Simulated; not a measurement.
Structures of Sc2Al: which is lowest?

Plane-wave DFT with scalar-relativistic PAW potentials, cutoff 420 eV, Γ-centred meshes chosen by cell and gap, Gaussian smearing with energies taken to zero width. Every cell was relaxed (cell and atoms) in a run of its own, within the symmetry of its start. Functional: PBE.

Relaxed structures (starts from databases or built by putting these elements on another compound's sites):
A. Fd-3m, 6 atoms in the computed cell, a = 8.107 Å; sites (symmetry × multiplicity) Sc .-3m × 16, Al -43m × 8; start: built
B. I4/mmm, 3 atoms in the computed cell, a = 3.169 Å, c = 12.729 Å; sites (symmetry × multiplicity) Sc 4mm × 4, Al 4/mmm × 2; start: built
C. P6_3/mmc, 6 atoms in the computed cell, a = 4.899 Å, c = 6.160 Å; sites (symmetry × multiplicity) Sc -3m. × 2 + -6m2 × 2, Al -6m2 × 2; start: database
D. R-3m, 3 atoms in the computed cell, a = 3.277 Å, c = 21.515 Å; sites (symmetry × multiplicity) Sc 3m × 6, Al -3m × 3; start: built
E. Immm, 3 atoms in the computed cell, a = 3.303 Å, b = 5.190 Å, c = 8.029 Å; sites (symmetry × multiplicity) Sc mm2 × 4, Al mmm × 2; start: built

Question: Rank them by energy. Could pressure change the order?

Answer:
```csv
structure,group,E − E(lowest) (meV/atom),V (Å³/atom),gap on mesh (eV)
C,P6_3/mmc,0.0,21.34,0.00
B,I4/mmm,43,21.31,0.00
D,R-3m,195,22.24,0.00
E,Immm,282,22.94,0.00
A,Fd-3m,558,22.20,0.00
```

C is lowest, 43 meV/atom under B. The two lowest differ in volume by under 3 %, too little for a first-order estimate of what pressure does to that pair (other pairs aren't weighed here); with rigid cells even 3 % in favour of the higher one would need about 11 GPa. Other structures may lie lower than all of these, and vibrations aren't counted.

Timing: 5 timed runs behind this (PBE cell relaxation; inputs of 3 to 6 atoms) took 19 s to 5.4 min of wall time each (median 2.6 min), on one thread of various Arm Neoverse and Intel Xeon processors. Launch command: `dft run input.yaml --threads 1 --pin off --max-ram 2560MiB --backend cpu --events-out ev --progress --plain --runs-dir out`. The hosts were shared, so the times are rough. The program was a development build.
